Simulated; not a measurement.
## Cd2Hg: course of a relaxation

Level of theory: DFT PBE, scalar-relativistic, plane waves, PAW. (420 eV cutoff, 14×14×14 k-mesh, Gaussian smearing of 0.10 eV, no spin polarisation)

What was changed: relaxed at 2 GPa.

Spin–orbit coupling is left out, which can shift energies with elements as heavy as these.

Input:

```yaml
crystal:
  lattice:
    - [-2.0047151238, 2.0047151238, 4.3750629878]
    - [2.0047151238, -2.0047151238, 4.3750629878]
    - [2.0047151238, 2.0047151238, -4.3750629878]
  atoms:
    - { symbol: Cd, position: [0.3336920309, 0.3336920309, 0.0] }
    - { symbol: Cd, position: [0.6663079691, 0.6663079691, 0.0] }
    - { symbol: Hg, position: [0.0, 0.0, 0.0] }
basis:
  ecutwfc: 420
kpoints:
  mp_grid: { grid: [14, 14, 14] }
hamiltonian:
  xc: pbe
scf:
  occupations: { method: gaussian, width: 0.1 }
output:
  forces: true
  stress: true
  eigenvalues: true
relax:
  adjacent_minimum: "off"
  f_tol: 0.008
  max_steps: 50
  cell: { stress_tol: 0.08, p_target: 2.0 }
```

F is the free energy. Steps run on the plane waves of an earlier cell, but the last one, and at times one on the way, on a freshly chosen basis, so a repeated geometry can differ a little in energy. The relaxation lowers the enthalpy F + PV at the target pressure, so F itself can rise.

Steps:

```
step F − F(1) (eV) largest force component (eV/Å) V (Å³/atom) P (GPa)
   1         0.0000                           0.000       23.444     0.81
   2         0.0188                           0.001       22.689     2.25
   3         0.0161                           0.001       22.746     2.03
   4         0.0162                           0.000       22.744     2.00
   5         0.0169                           0.000       22.744     2.01
```

Relaxed structure:

```
CELL_PARAMETERS angstrom
-1.97374 1.97374 4.37876
1.97374 -1.97374 4.37876
1.97374 1.97374 -4.37876
ATOMIC_POSITIONS crystal
Cd 0.33367 0.33367 0.00000
Cd 0.66633 0.66633 0.00000
Hg 0.00000 0.00000 0.00000
```

Symmetry: I4/mmm, No. 139, tetragonal system. Conventional cell: a = 3.947 Å, b = 3.947 Å, c = 8.758 Å, α = 90.00°, β = 90.00°, γ = 90.00°. Cd (site symmetry 4mm) is surrounded by 5 Cd at 2.91 to 3.15 Å and 5 Hg at 2.92 to 3.15 Å. Hg (site symmetry 4/mmm) has 10 Cd at 2.92 to 3.15 Å as nearest neighbours.

The run converged. The run took roughly 120 core-seconds.